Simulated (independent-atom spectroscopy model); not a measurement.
Electron backscattering and penetration of CsCSN

Material: CsCSN, density 3.014 g/cm³ (from a cell in the Crystallography Open Database). Simulated by single-scattering Monte Carlo in a thick homogeneous target (6000 tracks per energy, so values carry statistical noise): Dirac partial-wave elastic cross sections of free atoms and continuous slowing down by the Joy-Luo formula, without straggling or secondary electrons. Tracks are followed down to 3 % of the beam energy or 100 eV, whichever is larger.

Beam tilt 0° from the normal.

| beam (keV) | backscatter coefficient | mean exit energy / beam energy | depth holding 99 % of tracks (nm) | median deposition depth (nm) | radius holding 90 % of exits (nm) |
| --- | --- | --- | --- | --- | --- |
| 15 | 0.34 | 0.71 | 1900 | 590 | 1000 |
| 30 | 0.35 | 0.71 | 6100 | 1800 | 3300 |
| 50 | 0.35 | 0.71 | 14000 | 4300 | 7700 |

Run: 3.5 s of CPU time on 1 thread of Intel(R) Xeon(R) Processor @ 2.60GHz (shared host), peak memory 0.87 GiB.
